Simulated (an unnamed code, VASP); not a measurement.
One calculation of K2Te, two programs

```
K Te
1.0
     0.00000    3.74992    3.74992
     3.74992    0.00000    3.74992
     3.74992    3.74992    0.00000
K Te
2 1
Cartesian
  1.8750 1.8750 1.8750
  5.6249 5.6249 5.6249
  0.0000 0.0000 0.0000
```

Change from the starting cell: strain -0.080 along x and y, -0.080 along z, atoms carried along.

Alike in both runs: task single point; functional PBE; k mesh 6 × 6 × 6; occupations gaussian, width 0.05 eV; no spin polarisation.

```csv
,VASP,unnamed code
version,VASP 6.6.1,unnamed code
potentials or method,"VASP PAW PBE potentials, release 64 (K_sv, Te)","scalar-relativistic, plane waves, PAW"
plane-wave cutoff (eV),520,420
valence electrons in the cell,24,34
```

```csv
,VASP,unnamed code,unnamed code less VASP
gap on the k mesh at the Fermi level (eV),2.76,2.77,+0.004
least direct gap on the mesh (eV),3.03,3.03,+0.006
pressure (GPa),6.8,6.8,-0.09
```

The two sets of potentials don't hold the same shells in valence.

Caveats: spin-orbit coupling is left out, which moves the levels of the heavy elements. A k mesh can miss the band edges.

Cost of the runs:

- unnamed code: 2.2 s of wall time on 1 thread (processor not recorded), started by `dft run input.yaml --threads 1 --pin off --max-ram 1228MiB --backend cpu --events-out ev --progress --plain --runs-dir out`.

Each run was timed once on a shared host, so it is rough. A time includes anything else that the run computed. The unnamed code was a development build.
